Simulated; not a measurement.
**Tl2SnS3 single point**

input.yaml

```yaml
crystal:
  lattice:
    - [0.0, 3.857905, 0.0]
    - [11.590307, -1.928952, 0.0]
    - [0.523273, 0.0, -7.408756]
  atoms:
    - { symbol: S, position: [0.087, 0.174, 0.9884] }
    - { symbol: S, position: [0.913, 0.826, 0.0116] }
    - { symbol: Tl, position: [0.5059, 0.0118, 0.7475] }
    - { symbol: Tl, position: [0.4941, 0.9882, 0.2525] }
    - { symbol: Tl, position: [0.3364, 0.6728, 0.7875] }
    - { symbol: Tl, position: [0.6636, 0.3272, 0.2125] }
    - { symbol: Sn, position: [0.1491, 0.2982, 0.7188] }
    - { symbol: Sn, position: [0.8509, 0.7018, 0.2812] }
    - { symbol: S, position: [0.0894, 0.1788, 0.472] }
    - { symbol: S, position: [0.9106, 0.8212, 0.528] }
    - { symbol: S, position: [0.7141, 0.4282, 0.712] }
    - { symbol: S, position: [0.2859, 0.5718, 0.288] }
  symmetry: { tolerance: 0.0003 }
kpoints:
  mp_grid: { grid: [6, 6, 3], shift: [0, 0, 0] }
  band_path:
    path:
      - [0.0, 0.0, 0.0]
      - [0.51391824, -0.25695912, 0.0]
      - [0.48608176, -0.74304088, 0.0]
      - [0.0, -0.5, 0.0]
      - [0.0, 0.0, 0.0]
      - [0.0, -0.5, -0.5]
      - [0.48914222, -0.74457111, -0.5]
      - [0.51085778, -0.25542889, -0.5]
      - [0.0, 0.0, -0.5]
      - [0.0, 0.0, 0.0]
      - [0.5, -0.5, -0.5]
    npoints: 6
magnetization:
  spin_polarized: false
scf:
  occupations: { method: fermi_dirac }
  lower_state_search: "off"
  max_iter: 200
hamiltonian:
  pseudopotentials: { kind: paw }
  xc: r2scan
total_charge: 2
basis:
  ecutwfc: 500
  fft_grid_basis: typed
output:
  forces: true
  stress: true
  eigenvalues: true
  populations: true
  elf: true
  write_potential: true
  volumetric_format: npy
  dos:
    e_range: [-12, 8]
    de: 0.05
    projected: { site_lists: { S: [S], Sn: [Sn], Tl: [Tl] } }
checkpoint:
  read: saved_state
```

The run starts from an earlier solution of this cell. 

Excerpt of what it printed:

```
Pseudopotentials: kind: paw
Pseudopotential: S, paw, valence charge 6, recommended cutoff 500 eV (meta_gga), S.paw
Pseudopotential: Tl, paw, valence charge 13, recommended cutoff 500 eV (meta_gga), Tl.paw
Pseudopotential: Sn, paw, valence charge 14, recommended cutoff 500 eV (meta_gga), Sn.paw
Functional definition: r2SCAN
  exchange = r2scan_x(k0 = k0, k1 = k1, a1 = a1)
  correlation = r2scan_c
Crystal: 12 atoms, lattice volume = 331.277 Å³
Basis set: ecut = 500 eV, 8401 PW (Γ), exchange–correlation on 120×360×240 points (64 copies of the dense FFT grid, shifted against one another)
Bands: 69, of which v1, the nominal top of the filled ones, is band 57 counted from 1 (56 counted from 0)
Symmetry: 4 space group operations
Space group: C2/m (ITA 12), of the structure as read, at distance tolerance 2.1e-3 Å
k-points: 34 of 108
Initial density: read from a saved state, or passed on in memory by an earlier SCF of this step, an earlier step, the calling program or the single point that the run made first
Functional: x = r2scan, c = r2scan; τ floored in thin density (d = 2e-4 eV/Å³)
Free energy (F): -63363.9031 eV
Harris-Foulkes:  -63363.9031 eV  (|F-HF|=4.58e-9)
Internal energy: -63363.6509 eV  (E = F + TS)
E sigma→0 (E₀):  -63363.7770 eV
Entropy (-TS):   -0.2522 eV (-21.017 meV/atom)
Fermi energy:    5.4267 eV
--- Forces (eV/Å), atoms counted from 1 ---
  atom   1  S     -0.1665     0.0000    -0.2432
  atom   2  S      0.1665     0.0000     0.2432
  atom   3  Tl     0.0563     0.0000    -0.0307
  atom   4  Tl    -0.0563     0.0000     0.0307
  atom   5  Tl     0.1880     0.0000     0.0048
  atom   6  Tl    -0.1880     0.0000    -0.0048
  atom   7  Sn     0.3496     0.0000    -0.0666
  atom   8  Sn    -0.3496     0.0000     0.0666
  atom   9  S     -0.1696     0.0000     0.2348
  atom  10  S      0.1696     0.0000    -0.2348
  atom  11  S      0.2047     0.0000     0.0333
  atom  12  S     -0.2047     0.0000    -0.0333
--- Stress (GPa, compression-positive) ---
       -0.1766       0.0000       0.0743
        0.0000      -0.0101       0.0000
        0.0743       0.0000       0.8486
  P = ⅓ Tr σ = 0.2206 GPa (2.206 kbar)
--- Löwdin populations: 12 sites ---
  site symbol       q [e]
     0      S      6.2044
     1      S      6.2044
     2     Tl     12.5962
     3     Tl     12.5962
     4     Tl     12.5847
     5     Tl     12.5847
     6     Sn     12.9868
     7     Sn     12.9868
     8      S      6.2003
     9      S      6.2003
    10      S      6.2503
    11      S      6.2503
  spilling = 0.0031 (of n_electrons = 114.0000)
```

Total energies depend on the potentials used, so only differences within one code and one set of settings carry meaning.

Origin: a database entry at a rescaled volume. Caveats: many states at the Fermi level without spin polarisation, so a magnetic state may lie lower; charged cell with a uniform background.

The run behind this (12 atoms in its input) took 2.5 min of wall time on one thread (processor not recorded). The program was a development build.
